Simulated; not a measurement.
# Band structure of TlCrS2

```
CELL_PARAMETERS angstrom
1.76900 1.02133 7.30667
-1.76900 1.02133 7.30667
0.00000 -2.04267 7.30667
ATOMIC_POSITIONS crystal
Cr 0.00000 0.00000 0.00000
Tl 0.83330 0.83330 0.83330
S 0.61000 0.61000 0.61000
S 0.39000 0.39000 0.39000
```

Atom numbers follow the list: Cr1, Tl2, S3, S4.

The cell is COD entry 1530653, as deposited and not checked against the literature; nothing was relaxed.

The magnetic state is the one reached from the start moments; no search over orders was made, so it needn't be the ground state.

Spin–orbit coupling is left out, though it moves levels of the heavy atoms by tenths of an eV or more.

These are results of DFT, PBE, all-electron LAPW, scalar-relativistic, not measurements.

Settings: a Γ-centred 12×12×12 k mesh, Fermi–Dirac smearing of 0.05 eV, basis error target 1 meV/atom, spin-polarised from start moments Cr1 3 μB, ending with a cell moment of 2.98 μB.

Points in fractions of the reciprocal vectors of this cell: Γ (0, 0, 0), T (0.5, 0.5, 0.5), H2 (0.82, 0.18, 0.5), H0 (0.5, -0.18, 0.18), L (0.5, 0, 0), S0 (0.34, -0.34, 0), S2 (0.66, 0, 0.34), F (0.5, 0, 0.5). The path joins them by straight lines in the order Γ–T–H2–H0–L–Γ–S0–S2–F; legs that retrace an earlier one aren't tabulated. Energies are in eV from the Fermi level.

Q: Metal or insulator at this level of theory?

A: No gap opens: metallic or semimetallic.

Q: Tabulate bands 41 to 48 of the spin-up channel, counted from the lowest band of the run, along the path.

A: 
| k (1/Å) | point | band 41 | band 42 | band 43 | band 44 | band 45 | band 46 | band 47 | band 48 |
| --- | --- | --- | --- | --- | --- | --- | --- | --- | --- |
| 0.00 | Γ | -1.64 | -1.64 | -0.89 | -0.89 | -0.48 | 2.18 | 2.18 | 4.55 |
| 0.11 |  | -1.63 | -1.63 | -0.88 | -0.88 | -0.47 | 2.18 | 2.18 | 4.45 |
| 0.21 |  | -1.63 | -1.48 | -0.87 | -0.87 | -0.39 | 2.16 | 2.16 | 4.03 |
| 0.32 |  | -1.63 | -1.06 | -0.87 | -0.87 | -0.20 | 2.15 | 2.15 | 3.52 |
| 0.43 | T | -1.63 | -0.94 | -0.86 | -0.86 | -0.05 | 2.14 | 2.14 | 3.29 |
| 0.71 |  | -2.13 | -1.29 | -0.69 | -0.66 | -0.22 | 1.71 | 1.80 | 3.99 |
| 1.00 |  | -2.80 | -1.61 | -1.34 | -0.70 | -0.29 | 0.92 | 1.89 | 3.35 |
| 1.28 |  | -2.93 | -2.76 | -1.20 | -1.08 | -0.56 | 0.35 | 1.47 | 1.84 |
| 1.57 | H2 | -3.14 | -2.61 | -1.49 | -0.91 | -0.77 | 0.29 | 1.00 | 1.58 |
| 1.64 |  | -3.12 | -2.62 | -1.49 | -0.91 | -0.76 | 0.26 | 1.03 | 1.64 |
| 1.72 |  | -3.11 | -2.62 | -1.49 | -0.91 | -0.76 | 0.25 | 1.04 | 1.69 |
| 1.79 |  | -3.12 | -2.62 | -1.49 | -0.91 | -0.76 | 0.26 | 1.03 | 1.64 |
| 1.87 | H0 | -3.14 | -2.61 | -1.49 | -0.91 | -0.77 | 0.29 | 1.00 | 1.58 |
| 2.02 |  | -3.20 | -2.72 | -1.45 | -0.98 | -0.70 | 0.01 | 1.61 | 2.09 |
| 2.18 |  | -3.24 | -2.79 | -1.35 | -1.10 | -0.74 | -0.01 | 1.88 | 1.99 |
| 2.34 |  | -3.02 | -2.74 | -1.32 | -1.15 | -0.89 | 0.14 | 1.72 | 2.04 |
| 2.50 | L | -2.82 | -2.59 | -1.39 | -1.15 | -0.98 | 0.23 | 1.71 | 2.03 |
| 2.76 |  | -2.64 | -2.26 | -1.39 | -0.95 | -0.75 | 0.92 | 1.51 | 1.74 |
| 3.02 |  | -2.48 | -1.57 | -1.36 | -0.66 | -0.17 | 0.83 | 1.84 | 3.01 |
| 3.28 |  | -2.01 | -1.97 | -1.29 | -0.68 | -0.05 | 1.41 | 2.04 | 4.91 |
| 3.54 | Γ | -1.64 | -1.64 | -0.89 | -0.89 | -0.48 | 2.18 | 2.18 | 4.55 |
| 3.84 |  | -2.20 | -1.88 | -1.29 | -0.66 | -0.03 | 1.30 | 1.95 | 4.90 |
| 4.14 |  | -2.73 | -1.61 | -1.33 | -0.72 | -0.48 | 1.08 | 1.64 | 2.81 |
| 4.44 |  | -2.63 | -2.44 | -1.38 | -1.08 | -0.68 | 0.56 | 1.62 | 2.20 |
| 4.75 | S0 | -3.11 | -2.62 | -1.49 | -0.91 | -0.76 | 0.25 | 1.04 | 1.69 |
| 4.82 |  | -3.12 | -2.63 | -1.49 | -0.91 | -0.75 | 0.23 | 1.08 | 1.68 |
| 4.89 |  | -3.13 | -2.63 | -1.49 | -0.92 | -0.75 | 0.23 | 1.10 | 1.65 |
| 4.96 |  | -3.12 | -2.63 | -1.49 | -0.91 | -0.75 | 0.23 | 1.08 | 1.68 |
| 5.04 | S2 | -3.11 | -2.62 | -1.49 | -0.91 | -0.76 | 0.25 | 1.04 | 1.69 |
| 5.18 |  | -3.29 | -2.33 | -1.48 | -0.93 | -0.86 | 0.51 | 0.99 | 1.37 |
| 5.32 |  | -3.38 | -2.11 | -1.50 | -1.00 | -0.99 | 0.40 | 1.37 | 1.57 |
| 5.46 |  | -2.98 | -2.04 | -1.61 | -1.11 | -1.01 | 0.17 | 1.70 | 2.05 |
| 5.60 | F | -2.70 | -2.04 | -1.72 | -1.15 | -1.02 | 0.07 | 2.03 | 2.10 |

Run time: the run behind this (4 atoms in its input) took 12 min (wall time) on one thread (processor not recorded). The program was a development build.
